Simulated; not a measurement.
Runs of the program on RhPb. It takes space group P6/mmm (No. 191, hexagonal). The conventional cell has a = 5.678 Å, b = 5.678 Å, c = 4.428 Å, α = 90.00°, β = 90.00°, γ = 120.00°. Around Pb (site symmetry 6/mmm) lie 6 Rh at 2.84 Å. Pb (site symmetry -6m2) is surrounded by 6 Rh at 2.75 Å. Rh (site symmetry mmm) has 6 Pb at 2.75 to 2.84 Å and 4 Rh at 2.84 Å as nearest neighbours.

```csv
level,gap on the mesh (eV),pressure (GPa),relaxed volume (Å³/atom)
r2SCAN+D3(BJ),none,0.0,20.64
r2SCAN+D4,none,0.0,20.75
r2SCAN+D3(BJ)-ATM,none,0.0,(b)
r2SCAN,none,0.0,20.96
r2SCAN+rVV10,none,0.0,(a)
```

Alike in all rows: task relaxation of cell and atoms; potentials or basis built-in PAW; no spin polarisation; cell relaxed; k mesh 6 × 6 × 6; cutoff (eV) 500; smearing fermi-dirac 0.05 eV.

Question: Fill in the values left out.

Answer: (a) 20.67; (b) 20.76.

Caveats: the plane-wave basis is chosen anew once the cell has moved, so the energies of steps on either side of that aren't comparable; the PAW data sets come from PBE, with cores solved anew for the run's functional, which leaves a small shift of forces and pressure; pairwise dispersion overbinds metals, which lowers pressure and volume (some runs); the dispersion damping was fitted for another functional or another form of the correction (some runs).

A k mesh can miss the band edges, and the runs leave out spin-orbit coupling on Pb, Rh.

A gap of «none» marks a metal or a gap under the smearing width.

Timing: 5 timed runs behind this (inputs of 6 atoms) took 26 to 39 s of wall time each (median 27 s), on 2 threads of Intel Xeon 6975P-C (Granite Rapids). Among them: r2SCAN+D3(BJ) cell relaxation, 26 s; r2SCAN+D4 cell relaxation, 27 s; r2SCAN cell relaxation, 36 s. This isn't a like-for-like benchmark. The hosts were shared, and the program was a development build.
